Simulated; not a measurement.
## HBr: what symmetry allows forces and stress to be

```xyz
2
Lattice="0.0000 2.9263 3.1088 2.8977 0.0000 3.1088 2.8977 2.9263 0.0000" Properties=species:S:1:pos:R:3 pbc="T T T"
H     0.0000   -0.0311    0.0000
Br    2.8977    2.9575    3.1088
```

These are results of an electronic-structure code, DFT PBE, scalar-relativistic, plane waves, PAW, not measurements.

Settings: cutoff 420 eV, Γ-centred mesh 12×12×12 on the computed 2-atom cell, Gaussian smearing of 0.10 eV; no spin polarisation.

This distorted cell has space group Fmm2, with 4 operations.

Task: Without a calculation: in which directions can each atom feel a force?

Result: A force must be left unchanged by every operation that keeps its atom in place, so it lies in the space that those operations leave fixed. Atoms that the group maps onto each other feel forces of one size.
| atom | site symmetry | operations at the site | equivalent to atom | allowed force (Cartesian) |
| --- | --- | --- | --- | --- |
| H1 | mm2 | 4 | 1 | along (0.00, 1.00, 0.00) |
| Br2 | mm2 | 4 | 2 | along (0.00, 1.00, 0.00) |

That leaves 2 independent force components of 6, tied by 1 condition that the forces sum to zero, so 1 remains. A relaxation in this cell that keeps the symmetry moves the atoms in these directions alone.

Task: And the stress tensor?

Result: It must be invariant under the point group, which leaves 3 independent components: yz, xz, xy vanish.

Task: Do the computed values obey this?

Result: Yes. Forces (eV/Å):
```
H1   0.000 -0.218  0.000
Br2  0.000  0.218  0.000
```

Stress (GPa, compression positive, xx yy zz yz xz xy): -8.12 -7.61 -4.22 0.00 0.00 0.00. The program imposes the same operations on density, forces and stress, so this confirms the analysis and is no independent test of the calculation.

Cost: the PBE single point behind this (2 atoms in its input) took 7.8 s of wall time on one thread (processor not recorded). The program was a development build.
